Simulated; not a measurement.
A sound run on YbP (Fm-3m), U = 1.5 eV on Yb f (DFT, PBE+U, PAW with the program's default frozen-core files, scalar-relativistic):

```yaml
crystal:
  lattice:
    - [0.0, 2.77575, 2.77575]
    - [2.77575, 0.0, 2.77575]
    - [2.77575, 2.77575, 0.0]
  atoms:
    - { symbol: Yb, position: [0.5, 0.5, 0.5], spin: 1.0 }
    - { symbol: P, position: [0.0, 0.0, 0.0] }
magnetization:
  spin_polarized: true
kpoints:
  mp_grid: { grid: [10, 10, 10] }
scf:
  occupations: { method: fermi_dirac, width: 0.05 }
hamiltonian:
  xc: pbe
  pseudopotentials: { kind: paw }
  hubbard: { sites: [{ species: Yb, l: f, u_eff: 1.5 }] }
output:
  forces: true
  stress: true
  eigenvalues: true
  hubbard: { sites: [{ species: Yb, l: f }] }
  populations: true
```

It converged in 24 iterations. The moments died out: the run ends unmagnetised. Pressure 3.22 GPa.

The input is then changed, output keys apart:

```diff
-    - [0.0, 2.77575, 2.77575]
-    - [2.77575, 0.0, 2.77575]
-    - [2.77575, 2.77575, 0.0]
+    - [0.0, 1.46886306, 1.46886306]
+    - [1.46886306, 0.0, 1.46886306]
+    - [1.46886306, 1.46886306, 0.0]
+  max_iter: 50
```

**Question.** What does the program do with it?

**Answer.** Self-consistency was reached. Free energy -14426.8863 eV against -14552.7572 eV, cell moment 0.00 μB, pressure 6090.64 GPa. These settings were drawn wide on purpose, so the numbers show their effect and aren't offered as converged values. The fault put in on purpose is a lattice far too small; the log may name another complaint first.
```
Yb: projections on atomic orbitals take those of the free atom [Kr 4d10] 4f14 5s2 5p6 5d0 6s2, of charge +0.00 (hamiltonian.pseudopotentials.projection_atoms); the dataset's partial waves leave at most 1.5e-4 of an orbital's norm unspanned inside its sphere
P: projections on atomic orbitals take those of the free atom [Ne] 3s2 3p3, of charge +0.00 (hamiltonian.pseudopotentials.projection_atoms); the dataset's partial waves leave at most 1.0e-7 of an orbital's norm unspanned inside its sphere
Engine: dft
Pseudopotentials: kind: paw
Pseudopotential: Yb, paw, valence charge 24, recommended cutoff 420 eV (normal), Yb.paw
Pseudopotential: P, paw, valence charge 5, recommended cutoff 420 eV (normal), P.paw
Functional definition: PBE
  parameter kappa = 0.804
  parameter beta = 0.06672455060314922
  exchange = pbe_x(kappa = kappa, mu = beta*pi^2/3)
  correlation = pbe_c(beta = beta)
Crystal: 2 atoms, lattice volume = 6.338 Å³
Basis set: ecut = 420 eV, 137 PW (Γ), exchange–correlation on 30×30×30 points (8 copies of the dense FFT grid, shifted against one another)
Bands: 19, of which v1, the nominal top of the filled ones, is band 15 counted from 1 (14 counted from 0)
Symmetry: 48 space group operations
Space group: Fm-3m (ITA 225), of the structure as read, at distance tolerance 1.9e-5 Å
Magnetic group: BNS 225.116 (UNI 1618), of the structure as read, at distance tolerance 1.9e-5 Å
k-points: 47 of 1000
Non-local potential: Yb, projectors of the file, l = 0: 3, l = 1: 2, l = 2: 2, l = 3: 3
[...]
  atom   1  Yb     0.00000000    -0.00000000     0.00000000
  atom   2  P     -0.00000000     0.00000000     0.00000000
  max |Σ_I F_I| component: 1.10e-29 eV/Å
--- Stress (GPa, compression-positive) ---
     6090.643324      -0.000000      -0.000000
        0.000000    6090.643324       0.000000
       -0.000000       0.000000    6090.643324
  P = ⅓ Tr σ = 6090.6433 GPa (60906.433 kbar)
--- Band table (eV; the first three rows and the last of 94) ---
  k-point 0 ↑: bands = ["16.0224", "58.8838", "58.8838", "58.8838", "71.8296", "72.3155", "72.3155", "72.3155", "74.3068", "74.3068", "74.3068", "78.6604", "78.6604", "78.6604", "80.9244", "80.9244", "87.1725", "97.0917", "103.4633"]
  k-point 1 ↑: bands = ["16.4647", "55.8690", "58.2297", "58.2297", "70.2179", "72.8180", "72.8180", "73.9353", "74.1184", "74.1184", "75.6417", "78.6705", "78.6705", "78.6747", "81.8482", "81.8482", "89.1420", "98.4312", "103.1619"]
  k-point 2 ↑: bands = ["17.7412", "49.9643", "56.7887", "56.7887", "69.7889", "73.5027", "73.5615", "73.5615", "73.9461", "73.9461", "77.6308", "78.6616", "78.6616", "78.7101", "84.5045", "84.5045", "93.9792", "102.0648", "103.6004"]
  k-point 46 ↓: bands = ["25.1946", "40.9199", "43.7795", "47.7947", "69.6193", "73.1716", "73.5707", "76.3623", "76.5021", "76.7424", "77.5151", "78.1564", "80.4988", "85.5641", "86.4737", "105.1268", "107.9359", "109.1327", "109.7249"]
Occupation matrices written to <dir>
--- Löwdin populations: 2 sites ---
  site symbol       q [e]    m [muB]
     0     Yb     26.3052     0.0000
     1      P      2.3629    -0.0000
  spilling = 0.011445 (of n_electrons = 29.000000)
```

Run times: of two timed runs behind this (inputs of 2 atoms), the shorter took 7.3 s of wall time and the longer 11 s, on one thread of Arm Neoverse V2. Launch command: `dft run input.yaml --threads 1 --pin off --max-ram 3072MiB --backend cpu --events-out ev --progress --plain --runs-dir out`. The hosts were shared with other jobs. The program was a development build.
